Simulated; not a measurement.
YAu, one cell by several methods

```
CELL_PARAMETERS angstrom
3.55900 0.00000 0.00000
0.00000 3.55900 0.00000
0.00000 0.00000 3.63018
ATOMIC_POSITIONS crystal
Y 0.50000 0.50000 0.50000
Au 0.00000 0.00000 0.00000
```

Atom numbers follow the list: Y1, Au2.

The conventional cell has a = 3.559 Å, b = 3.559 Å, c = 3.630 Å, α = 90.00°, β = 90.00°, γ = 90.00°. Y (atom 1) is surrounded by 8 Au at 3.10 Å and 4 Y at 3.56 Å. Au (atom 2) is surrounded by 8 Y at 3.10 Å and 4 Au at 3.56 Å.

The cell comes from COD entry 1510318, which wasn't checked; take it as a given geometry. The listed cell was then made from it by scaling, straining or moving an atom.

Spin–orbit coupling is left out, though it moves levels of the heavy atoms by tenths of an eV or more.

Methods: DFT, LDA, PAW with the program's default frozen-core files, scalar-relativistic; DFT, LDA, all-electron PAW with datasets made for the crystal, scalar-relativistic; DFT, LDA, all-electron LAPW, scalar-relativistic.

For PAW: a Γ-centred 10×10×10 k mesh, Fermi–Dirac smearing of 0.05 eV, cutoff 420 eV, no spin polarisation; the PAW files were made with PBE, and the program remakes their frozen cores for this functional. The crystal-made all-electron datasets (AE datasets) take a cutoff of 260 eV at this cell. LAPW targets a basis error of 1 meV/atom. The runs share mesh, smearing and spin set-up. Plane-wave (PAW) pressures include the program's estimate of the Pulay term.

Stress and pressure are positive in compression.

Spin–orbit coupling is left out, which moves gradients at and beside heavy atoms by some per cent and at worst by a factor of two.

In a metal, gradients converge slowly with the k mesh: the values move by tens of per cent from one mesh to another, at times in sign, so only the comparison on one mesh counts.

| quantity | PAW | AE datasets | LAPW |
| --- | --- | --- | --- |
| pressure (GPa) | -5.14 | -5.14 | -5.14 |
| stress xx (GPa) | -4.67 | -4.67 | -4.67 |
| stress zz (GPa) | -6.08 | -6.08 | -6.08 |
| field gradient Vzz at Au2 (10²¹ V/m²) | 0.64 | 0.64 | – |

PAW's pressure differs from the LAPW value by about 0.01 GPa or less.

Cost: 3 timed runs behind this (inputs of 2 atoms) took 6 to 42 s of wall time each, on one thread of Arm Neoverse V2. Launch command: `dft run input.yaml --threads 1 --pin off --max-ram 3072MiB --backend cpu --events-out ev --progress --plain --runs-dir out`. The hosts were shared, so the times are rough. The program was a development build.
